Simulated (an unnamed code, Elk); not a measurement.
Do two all-electron codes agree on ZrO2?

```
Zr O
1.0
     3.59610    0.00000    0.00000
     0.00000    3.59610    0.00000
     0.00000    0.00000    5.17700
Zr O
2 4
Direct
  0.00000 0.00000 0.00000
  0.50000 0.50000 0.50000
  0.00000 0.50000 0.20300
  0.00000 0.50000 0.70300
  0.50000 0.00000 0.29700
  0.50000 0.00000 0.79700
```

Atom numbers follow the list: Zr1, Zr2, O3, O4, O5, O6.

The cell comes from COD entry 2300612, which wasn't checked; take it as a given geometry.

Levels of theory: DFT, PBE, all-electron LAPW, scalar-relativistic (unnamed code); DFT, PBE, all-electron APW+lo, Dirac cores, scalar-relativistic bands (Elk 11.2.3 with local patches).

For LAPW: a Γ-centred 6×6×4 k mesh, Fermi–Dirac smearing of 0.01 eV, basis error target 0.5 meV/atom, no spin polarisation. Elk uses a Γ-centred 6×6×4 k mesh, Fermi–Dirac smearing of 0.0136 eV, R·Kmax = 7.5 on the mean sphere radius, lmax = 10.

Levels are in eV from the valence-band top of each run, named by the unnamed code's filling and matched by band index.

Task: Give the gap or its absence and band levels at some symmetry points and field gradients as each program finds them.

Result: Gap: 4.01 eV, indirect from the line M (0.5, 0.5, 0)–Γ to Γ.
```json
{"quantity": "band gap (eV)", "unnamed code": "4.010", "Elk": "4.020", "difference": "+0.010"}
{"quantity": "third level below zero at A (0.500, 0.500, 0.500)", "unnamed code": "-1.387", "Elk": "-1.392", "difference": "-0.005"}
{"quantity": "highest filled level at A (0.500, 0.500, 0.500)", "unnamed code": "-0.039", "Elk": "-0.039", "difference": "0.000"}
{"quantity": "lowest empty level at A (0.500, 0.500, 0.500)", "unnamed code": "5.171", "Elk": "5.177", "difference": "+0.006"}
{"quantity": "third empty level at A (0.500, 0.500, 0.500)", "unnamed code": "5.577", "Elk": "5.593", "difference": "+0.016"}
{"quantity": "third level below zero at Γ (0.000, 0.000, 0.000)", "unnamed code": "-0.120", "Elk": "-0.121", "difference": "-0.001"}
{"quantity": "lowest empty level at Γ (0.000, 0.000, 0.000)", "unnamed code": "4.010", "Elk": "4.020", "difference": "+0.010"}
{"quantity": "third empty level at Γ (0.000, 0.000, 0.000)", "unnamed code": "5.120", "Elk": "5.130", "difference": "+0.010"}
{"quantity": "third level below zero at Z (0.000, 0.000, 0.500)", "unnamed code": "-0.501", "Elk": "-0.509", "difference": "-0.008"}
{"quantity": "highest filled level at Z (0.000, 0.000, 0.500)", "unnamed code": "-0.032", "Elk": "-0.035", "difference": "-0.003"}
{"quantity": "lowest empty level at Z (0.000, 0.000, 0.500)", "unnamed code": "4.582", "Elk": "4.592", "difference": "+0.010"}
{"quantity": "third empty level at Z (0.000, 0.000, 0.500)", "unnamed code": "5.153", "Elk": "5.159", "difference": "+0.006"}
{"quantity": "Vzz at Zr1 (10²¹ V/m²; the unnamed code by crystal-made datasets)", "unnamed code": "4.822", "Elk": "4.703", "difference": "-0.119"}
{"quantity": "Vzz at O3 (10²¹ V/m²; the unnamed code by crystal-made datasets)", "unnamed code": "0.898", "Elk": "0.877", "difference": "-0.021"}
```

Task: How closely do the listed levels (all under 8 eV) agree, and where least?

Result: On average within 7 meV; the largest difference is 16 meV, for the third empty level at A (0.500, 0.500, 0.500). Mesh, smearing or basis can differ between the runs, so the differences give a measure of numerical error and don't rank the programs.

Wall-clock times with 6 atoms in the input: unnamed code (2 runs), 9.9 to 33 s each on 2 threads of Intel Xeon 6975P-C (Granite Rapids). The hosts were shared with other jobs. The unnamed code was a development build.
